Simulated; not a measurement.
Crystal: NiBi.

```
CELL_PARAMETERS angstrom
4.11794 0.00000 0.00000
-2.05897 3.56624 0.00000
0.00000 0.00000 5.24381
ATOMIC_POSITIONS crystal
Bi 0.66667 0.33333 0.75000
Bi 0.33333 0.66667 0.25000
Ni 0.00000 0.00000 0.00000
Ni 0.00000 0.00000 0.50000
```

The cell comes from a database or a generator and needn't be the stable form of this composition.

Base run:

| Item | Value |
| --- | --- |
| Program | unnamed code |
| Functional | PBEsol |
| Potentials or basis | all-electron LAPW, scalar-relativistic |
| Cutoff | 253 eV |
| Density cutoff | 1014 eV |
| Basis error allowed | 0.002 eV/atom |
| k mesh | 8 × 8 × 5 |
| Occupations | fermi-dirac, width 0.05 eV |
| Spin | collinear spin, ferromagnetic start |
| Starting moments | [0.0, 0.0, 1.0, 1.0] μB |

Its results: pressure -2.1 GPa; net moment 0.00 μB per cell.

Task: The run is repeated on the same cell with these changes: functional from PBEsol to r2SCAN. What comes out?

Result: Pressure -0.1 GPa; net moment 0.00 μB per cell.

Not every run made on this cell is shown here.

Wall-clock times with 4 atoms in the input: PBEsol band structure, 34 s; r2SCAN band structure, 53 s. They ran on 4 threads of Arm Neoverse V2. The times give a sense of scale, and aren't a controlled comparison. The hosts were shared, and the program was a development build.
